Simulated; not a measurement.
# Varying the input for VS2

All trials start from this input:

```yaml
crystal:
  lattice:
    - [3.2696652275, 0.0, 0.0]
    - [-1.6348326138, 2.8316131489, 0.0]
    - [0.0, 0.0, 5.93307177]
  atoms:
    - { symbol: V, position: [0.0, 0.0, 0.0], spin: -2.0 }
    - { symbol: S, position: [0.66666667, 0.33333333, 0.76062333] }
    - { symbol: S, position: [0.33333333, 0.66666667, 0.23937667] }
basis:
  ecutwfc: 420
kpoints:
  mp_grid: { grid: [6, 6, 4] }
hamiltonian:
  xc: pbe
scf:
  occupations: { method: gaussian, width: 0.1 }
  lower_state_search: "off"
output:
  forces: true
  stress: true
  eigenvalues: true
  populations: true
magnetization:
  spin_polarized: true
```

Command:

```bash
dft run input.yaml --threads 1 --pin off --max-ram 1331MiB --backend cpu --events-out ev --progress --plain --runs-dir out
```

The run converges in 19 SCF iterations on 24 irreducible k-points: pressure -1.03 GPa, largest force 0.203 eV/Å, no gap, cell moment -0.62 μB.

Settings here are deliberately varied, not converged. Each trial's input is given as a difference from the reference's; energies are extrapolated to zero smearing where there is one, and pressure is positive in compression.

Question: Trial 1:

```diff
 crystal:
   atoms:
-    - { symbol: V, position: [0.0, 0.0, 0.0], spin: -2.0 }
+    - { symbol: V, position: [0.0, 0.0, 0.0], spin: -0.64 }
 kpoints:
-  mp_grid: { grid: [6, 6, 4] }
+  mp_grid: { grid: [7, 4, 1] }
 scf:
+  mixing: { q_tf: 1.8 }
+  max_iter: 52
```

What does the program give?

Answer: The run converges in 29 SCF iterations on 15 irreducible k-points: energy 2.11 meV per atom below the reference, pressure -0.99 GPa, largest force 0.340 eV/Å, no gap, cell moment -0.65 μB. It warns that the mesh lowers the symmetry.

Question: Trial 2 (origin moved):

```diff
 crystal:
   atoms:
-    - { symbol: V, position: [0.0, 0.0, 0.0], spin: -2.0 }
-    - { symbol: S, position: [0.66666667, 0.33333333, 0.76062333] }
-    - { symbol: S, position: [0.33333333, 0.66666667, 0.23937667] }
+    - { symbol: V, position: [0.837, 0.671, 0.362], spin: -0.64 }
+    - { symbol: S, position: [1.5036666667, 1.0043333333, 1.12262333] }
+    - { symbol: S, position: [1.1703333333, 1.3376666667, 0.60137667] }
 basis:
-  ecutwfc: 420
+  ecutwfc: 510
 kpoints:
-  mp_grid: { grid: [6, 6, 4] }
+  mp_grid: { grid: [1, 4, 1], shift: [0, 0, 0.5] }
 hamiltonian:
-  xc: pbe
+  xc: lda
 scf:
-  occupations: { method: gaussian, width: 0.1 }
+  occupations: { method: methfessel_paxton, width: 0.13 }
```

What does the program give?

Answer: The run converges in 19 SCF iterations on 3 irreducible k-points: pressure -2.07 GPa, largest force 1.410 eV/Å, no gap, cell moment -1.52 μB. It warns that the state wasn't tested for a lower one; that the mesh lowers the symmetry.

Question: Trial 3:

```diff
 crystal:
   atoms:
-    - { symbol: V, position: [0.0, 0.0, 0.0], spin: -2.0 }
+    - { symbol: V, position: [0.0, 0.0, 0.0], spin: -0.64 }
 basis:
-  ecutwfc: 420
+  ecutwfc: 26.0
 kpoints:
+  band_path: { path: [VBM, CBM], npoints: 5 }
 scf:
-  lower_state_search: "off"
+  max_iter: 8
+  convergence: { dr2_threshold: "1e-21 eV" }
+  self_checks: high
```

How does this run end?

Answer: The program refuses the input:

```text
Error: inconsistent input (basis.ecutwfc, kpoints): the smallest per-k basis holds n_pw = 12 plane waves (k-point 23, counted from 0 among those solved) but the deck needs at least 14 band(s) per channel, and no run solves more bands than the smallest per-k basis has plane waves …
```

Question: Trial 4:

```diff
 crystal:
   atoms:
-    - { symbol: V, position: [0.0, 0.0, 0.0], spin: -2.0 }
+    - { symbol: V, position: [0.0, 0.0, 0.0], spin: -0.64 }
 basis:
-  ecutwfc: 420
+  ecutwfc: "20 Ha"
 kpoints:
-  mp_grid: { grid: [6, 6, 4] }
+  mp_grid: { kspacing: 1.0 }
 hamiltonian:
-  xc: pbe
+  xc: pw92
 scf:
-  occupations: { method: gaussian, width: 0.1 }
+  occupations: { method: fermi_dirac, width: 0.12 }
+  mixing: { algorithm: anderson, ndim: 20 }
+  initial_density: { chi_scale: 0, normalization: atom }
+  max_iter: 76
```

How does this run end?

Answer: The run converges in 27 SCF iterations on 6 irreducible k-points: pressure -8.78 GPa, largest force 0.196 eV/Å, no gap, cell moment 0.00 μB. It warns that the starting moments were lost; that the state wasn't tested for a lower one.

Question: Trial 5:

```diff
 crystal:
   atoms:
-    - { symbol: V, position: [0.0, 0.0, 0.0], spin: -2.0 }
+    - { symbol: V, position: [0.0, 0.0, 0.0], spin: -0.64 }
+  symmetry: { tolerance: 0.01 }
 kpoints:
-  mp_grid: { grid: [6, 6, 4] }
+  mp_grid: { grid: [3, 3, 2] }
 scf:
-  occupations: { method: gaussian, width: 0.1 }
+  occupations: { method: fermi_dirac, width: "0.005 Ry" }
+  max_iter: 80
+  convergence: { dr2_threshold: "1e-4 eV" }
 output:
+  efg: {}
```

What does the program give?

Answer: The run converges in 13 SCF iterations on 6 irreducible k-points: energy 32.9 meV per atom above the reference, pressure -1.71 GPa, largest force 0.236 eV/Å, no gap, cell moment -0.35 μB. It warns that the SCF threshold is loose for the forces; that the SCF threshold is loose for the stress.

Wall-clock times with 3 atoms in the input, where recorded: LDA single point (2 runs), 5 to 11 s each; PBE single point (3 runs), 9.6 to 14 s each. They ran on one thread (processor not recorded). This isn't a like-for-like benchmark. The program was a development build.
